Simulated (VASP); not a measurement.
EuF2:

```
CELL_PARAMETERS angstrom
0.00000 2.89800 2.89800
2.89800 0.00000 2.89800
2.89800 2.89800 0.00000
ATOMIC_POSITIONS crystal
Eu 0.00000 0.00000 0.00000
F 0.25000 0.25000 0.25000
F 0.75000 0.75000 0.75000
```

Base run:

```yaml
Program: VASP 6.6.1
Functional: PBEsol
Potentials_or_basis: VASP PAW PBE potentials, release 64 (Eu, F)
Cutoff: 520 eV
k_mesh: 10 × 10 × 10
Occupations: fermi-dirac, width 0.05 eV
Spin: collinear spin, ferromagnetic start
Starting_moments: "[7.0, 0.0, 0.0] μB"
Hubbard_terms: Eu f U = 2 eV
```

Its results: band gap on the k mesh none (metal or under the smearing width); pressure -1.0 GPa; net moment 7.00 μB per cell; site moments Eu +6.71; F -0.01 μB.

Problem. The run is repeated on the same cell with these changes: hubbard terms from Eu f U = 2 eV to Eu f U = 6 eV. What comes out?

Solution. Band gap on the k mesh 1.69 eV, indirect (least direct gap 1.74 eV); pressure -0.3 GPa; net moment 7.00 μB per cell; site moments Eu +6.75; F -0.02 μB.

Caveats: the PAW data sets were made with another functional, which shifts forces and pressure a little; spin-orbit coupling is left out, which moves the levels of the heavy elements; a cell with one magnetic atom can't hold antiferromagnetic order, which such compounds often take.

A k mesh can miss the band edges.

Time and hardware: of two timed runs behind this (inputs of 3 atoms), the shorter needed 3.9 min of wall time and the longer 4.5 min, on one MPI rank of Intel Xeon Platinum 8259CL (Skylake/Cascade Lake). Launch command: `mpirun -np 1 vasp_std > vasp.out`. The hosts were shared with other jobs, which can slow a run.
